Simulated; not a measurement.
Runs of the program on CsFe2As2. The structure is tetragonal, space group I4/mmm (No. 139). Conventional cell: a = 3.672 Å, b = 3.672 Å, c = 16.013 Å, α = 90.00°, β = 90.00°, γ = 90.00°. Cs (site symmetry 4/mmm) is surrounded by 8 As at 3.60 Å and 4 Cs at 3.67 Å. As (site symmetry 4mm) has 4 Fe at 2.38 Å as nearest neighbours. Fe (site symmetry -4m2) has 4 As at 2.38 Å and 4 Fe at 2.60 Å as nearest neighbours. The cell is a database's computed one.

```tsv
spin	k mesh	gap on the mesh (eV)	pressure (GPa)	moment (μB)	largest force (eV/Å)
off	10 × 10 × 10	none	(a)	-	1.43
collinear, ferromagnetic start	10 × 10 × 10	none	-4.3	1.98	0.94
collinear, random start	10 × 10 × 10	none	-4.3	1.98	0.94
non-collinear, random start	7 × 7 × 7	none	-4.3	2.02	0.92
collinear, ferrimagnetic start	10 × 10 × 10	none	-4.3	1.98	0.94
```

Alike in all rows: task single point; level PBEsol; potentials or basis built-in PAW; cell as given; cutoff (eV) 420; smearing fermi-dirac 0.05 eV.

Problem. Estimate the missing entries.

Solution. (a) -5.4.

Caveats: the PAW data sets come from PBE, with cores solved anew for the run's functional, which leaves a small shift of forces and pressure; the starting moments weren't kept (some runs); forces of over 1 eV/Å show positions far from the minimum, so gaps and moduli don't describe the material at rest (some runs).

A k mesh can miss the band edges, and the runs leave out spin-orbit coupling on As, Cs.

A gap of «none» marks a metal or a gap under the smearing width.

Time and hardware: 5 timed runs behind this (PBEsol single point; inputs of 5 atoms) needed 14 s to 2 min of wall time each (median 96 s), on 2 threads of Arm Neoverse V2. Launch command: `dft run input.yaml --threads 2 --pin off --max-ram 5632MiB --backend cpu --events-out ev --progress --plain --runs-dir out`. The hosts were shared, and the program was a development build.
